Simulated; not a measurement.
Crystal: GeSe.

```
Se Ge
1.0
    10.79000    0.00000    0.00000
     0.00000    3.82000    0.00000
     0.00000    0.00000    4.38000
Se Ge
4 4
Direct
  0.14800 0.25000 0.50300
  0.64800 0.25000 0.99700
  0.35200 0.75000 0.00300
  0.85200 0.75000 0.49700
  0.87900 0.25000 0.10600
  0.37900 0.25000 0.39400
  0.62100 0.75000 0.60600
  0.12100 0.75000 0.89400
```

```yaml
Program: an electronic-structure code
Task: relaxation of cell and atoms
Functional: RPBE
Potentials_or_basis: built-in PAW
Cutoff: "420 eV (not typed: the program's choice for these potentials)"
k_mesh: 3 × 7 × 6
Occupations: fermi-dirac, width 0.05 eV
Spin: no spin polarisation
```

At the start: volume 22.57 Å³/atom.

Problem. How do energy, volume and symmetry change on relaxing?

Solution. It ends after 24 steps and the volume is 36.55 Å³/atom (+62.0 %); space group Pnma (No. 62, to 0.05 Å).

Step by step:
| step | energy change (eV) | largest force (eV/Å) | volume (Å³) |
| --- | --- | --- | --- |
| 1 | 0.0000 | 0.2698 | 180.53 |
| 2 | -0.3309 | 0.0977 | 207.23 |
| 3 | -0.3689 | 0.0634 | 211.62 |
| 4 | -0.4005 | 0.0670 | 220.46 |
| 5 | -0.4014 | 0.0726 | 225.95 |
| 6 | -0.4041 | 0.0051 | 224.35 |
| 7 | -0.4317 | 0.0058 | 224.35 |
| 8 | -0.4491 | 0.0258 | 232.39 |
| 9 | -0.4690 | 0.0508 | 246.30 |
| 10 | -0.4789 | 0.0666 | 256.78 |
| 11 | -0.4814 | 0.0179 | 257.65 |
| 12 | -0.4818 | 0.0083 | 257.42 |
| 13 | -0.4819 | 0.0040 | 257.55 |
| 14 | -0.4821 | 0.0023 | 257.17 |
| 15 | -0.4822 | 0.0028 | 256.99 |
| 16 | -0.4973 | 0.0019 | 256.99 |
| 17 | -0.5040 | 0.0326 | 260.57 |
| 18 | -0.5120 | 0.0409 | 270.08 |
| 19 | -0.5160 | 0.0036 | 276.23 |
| 20 | -0.5195 | 0.0041 | 276.23 |
| 21 | -0.5212 | 0.0058 | 280.19 |
| 22 | -0.5225 | 0.0226 | 290.73 |
| 23 | -0.5226 | 0.0058 | 292.37 |
| 24 | -0.5242 | 0.0060 | 292.37 |

Final structure:
```
Se Ge
1.0
    15.42870    0.00000    0.00000
     0.00000    3.85317    0.00000
     0.00000    0.00000    4.91805
Se Ge
4 4
Direct
  0.17361 0.25000 0.48652
  0.67361 0.25000 0.01348
  0.32639 0.75000 0.98652
  0.82639 0.75000 0.51348
  0.83468 0.25000 0.15630
  0.33468 0.25000 0.34370
  0.66532 0.75000 0.65630
  0.16532 0.75000 0.84370
```

Caveat: the volume moved by over 15 %; the plane-wave basis is chosen anew once the cell has moved, so the energies of steps on either side of that aren't comparable; this functional lacks dispersion, which binds the layers, so the pressure and a relaxed spacing across them are unreliable, and here the layers came unbound; the volume moved by +62 % from the deposited cell, more than functionals usually miss; the PAW data sets come from PBE, with cores solved anew for the run's functional, which leaves a small shift of forces and pressure.

The RPBE cell relaxation behind this (8 atoms in its input) took 5.6 min of wall time on 4 threads of Intel Xeon at 2.7 GHz, with a peak memory of 1.1 GiB. Command: `dft run input.yaml --threads 4 --pin off --max-ram 11264MiB --backend cpu --events-out ev --progress --plain --runs-dir out`. The host was shared, so the time is rough. The program was a development build.
